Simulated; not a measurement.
Crystal: ErB2.

```xyz
3
Lattice="3.2800 0.0000 0.0000 -1.6400 2.8406 0.0000 0.0000 0.0000 3.7900" Properties=species:S:1:pos:R:3 pbc="T T T"
Er    0.0000    0.0000    0.0000
B     1.6400    0.9469    1.8950
B     0.0000    1.8937    1.8950
```

Alike in all runs: program unnamed; functional PBEsol; potentials or basis built-in PAW; cutoff 420 eV (not typed: the program's choice for these potentials); k mesh 9 × 9 × 7; occupations fermi-dirac, width 0.05 eV.

The same cell was started in several ways:

| start | free energy over the lowest (meV/atom) | net moment (μB) | site or absolute moments (μB) | gap |
| --- | --- | --- | --- | --- |
| no spin polarisation | 414.8 | - | - | none (metal or under the smearing width) |
| collinear spin, random start of up to 2.73 μB | 0.0 | 2.72 | Er +2.72; B +0.00 | none (metal or under the smearing width) |
| collinear spin, ferromagnetic start of up to 3 μB | 0.0 | 2.72 | Er +2.72; B +0.00 | none (metal or under the smearing width) |
| collinear spin, ferromagnetic start of up to 4.5 μB | 0.0 | 2.72 | Er +2.72; B +0.00 | none (metal or under the smearing width) |

Allowing spin polarisation gains 415 meV/atom. A still lower state may exist.

Caveats: without U or exact exchange the f levels are misplaced, which can close gaps and shift moments and volumes; the magnetic or orbital state may not be the lowest (some runs); spin-orbit coupling is left out, which moves the levels of the heavy elements (some runs).

Cost: 4 timed runs behind this (PBEsol single point; inputs of 3 atoms) needed 4.1 s to 3.2 min of wall time each, on 2 threads of Intel Xeon at 2.5 GHz (Skylake/Cascade Lake). Launch command: `dft run input.yaml --threads 2 --pin off --max-ram 5632MiB --backend cpu --events-out ev --progress --plain --runs-dir out`. The hosts were shared, and the program was a development build.
